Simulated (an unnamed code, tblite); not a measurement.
# Tl$_{2}$O with GFN1-xTB from a Python script

These are simulated results from tblite 0.8.0, not measurements. The cell began as a database structure and was relaxed with r2SCAN+rVV10 in plane waves (unnamed code). All runs are without spin polarisation.

It is trigonal, R-3m (No. 166); conventional cell a = 3.503 Å, c = 38.307 Å, 22.61 Å³ an atom. Tl is surrounded by 3 O at 2.52 Å; Tl is surrounded by 3 O at 2.53 Å; O is surrounded by 6 Tl at 2.52–2.53 Å.


Input script:

```python
import json
from ase import Atoms
from ase.build import make_supercell
from ase.units import Bohr, GPa, Hartree
from tblite.interface import Calculator

atoms = Atoms(['Tl', 'Tl', 'Tl', 'Tl', 'O', 'O'],
              cell=[[3.03345334, -1.75156022, 0.00027782], [3.03345334, 1.75156022, 0.00027782], [-2.02809266, 0.0, 12.76866367]],
              scaled_positions=[[0.87755238, 0.87755238, 0.632705849], [0.710202744, 0.710202744, 0.130669088], [0.12244762, 0.12244762, 0.367294151], [0.289797256, 0.289797256, 0.869330912], [0.416390242, 0.416390242, 0.249192077], [0.583609758, 0.583609758, 0.750807923]],
              pbc=True)
cluster = make_supercell(atoms, [[2, 2, 0], [-3, 3, 0], [0, 0, 1]])
calc = Calculator('GFN1-xTB', cluster.numbers, cluster.positions / Bohr, lattice=cluster.cell[:] / Bohr, periodic=cluster.pbc)
calc.set('temperature', 0.02 / Hartree)
calc.set('max-iter', 150)
res = calc.singlepoint()
levels = res.get('orbital-energies') * Hartree
nv = round(res.get('orbital-occupations').sum() / 2)
cells = len(cluster) // len(atoms)
out = {'energy_per_cell': res.get('energy') * Hartree / cells, 'homo': levels[nv - 1], 'lumo': levels[nv],
       'stress': (-res.get('virial') * Hartree / cluster.get_volume() / GPa).tolist(), 'charges': res.get('charges')[:len(atoms)].tolist(), 'electrons': 2 * nv / cells}
json.dump(out, open('results.json', 'w'))
for key, value in out.items():
    print(key, value)
```

Command: `python run.py`.

The log:

```
------------------------------------------------------------
  cycle        total energy    energy error   density error
------------------------------------------------------------
      1     -155.4262135721  -1.5502960E+02   8.0601735E-01
      2     -84.89612043734   7.0530093E+01   1.1097074E+00
      3     -155.7900735083  -7.0893953E+01   5.8695793E-01
      4     -171.9133602710  -1.6123287E+01   1.3297413E-01
      5     -171.3343150894   5.7904518E-01   1.4867140E-01
      6     -172.6833043894  -1.3489893E+00   2.9601215E-02
      7     -172.7313378234  -4.8033434E-02   7.3175814E-03
      8     -172.7340902835  -2.7524601E-03   1.7826082E-03
      9     -172.7342451543  -1.5487081E-04   5.7868334E-04
     10     -172.7342494231  -4.2688262E-06   5.1310184E-04
     11     -172.7342630703  -1.3647156E-05   1.0076852E-04
     12     -172.7342635564  -4.8610104E-07   3.2608171E-05
     13     -172.7342636092  -5.2785367E-08   9.3301264E-06
------------------------------------------------------------

energy_per_cell -391.69489389203915
homo -10.803355486557988
lumo -9.40211171255348
stress [[11.266056735576221, -5.83044915419384e-15, -0.4838756053688648], [-5.869551821724303e-15, 10.384304039643608, -2.9402353211567512e-15], [-0.48387560536886465, -3.011559181651055e-15, 10.587636709690935]]
charges [0.3263149250753812, 0.3271749931971619, 0.3263538586919711, 0.32719882093713004, -0.6535236254886394, -0.6535193273739885]
electrons 24.0
```

The cycle table is in hartree for the whole cluster, and the lines after it are in eV (the energy for one cell). The printed stress is in GPa and positive in compression, and the pressure is its mean diagonal.

GFN1-xTB gives a gap of 1.40 eV. On the same cell, plane-wave PBE (unnamed code, 8×8×2 k points and the special points) gives a gap of 0.52 eV and r2SCAN a gap of 0.82 eV; on shared hosts these took about 13 and 35 core-seconds on the 6-atom cell. Spin-orbit coupling, left out in all these runs, can cut or reorder the gap by tenths of an eV, up to about 1 eV with Pb or Bi. xTB was fitted to molecules, so gaps, charges and pressures of solids can be far off, and the gap also depends on the size of the cluster.

The same script was run on cells scaled at fixed shape and fractional coordinates:

```
volume (Å³/atom)  energy (meV/atom)  pressure (GPa, positive in compression)  gap (eV)
           19.90              292.7                                    25.02      1.51
           21.26              116.3                                    16.98      1.45
           22.61                0.0                                    10.75      1.40
           23.97              -69.7                                     5.88      1.36
           25.33             -102.5                                     2.04      1.32
```

The minimum lies beyond the largest of these volumes.

xTB was fitted mostly to molecules, and a small cluster samples few k points, so gaps, pressures and kinks along a curve can be far from a solid's.

Spin-orbit coupling is left out; in compounds of Pb, Bi, Tl or Hg it can lower a gap by up to about 1 eV, split its edges or invert the bands.
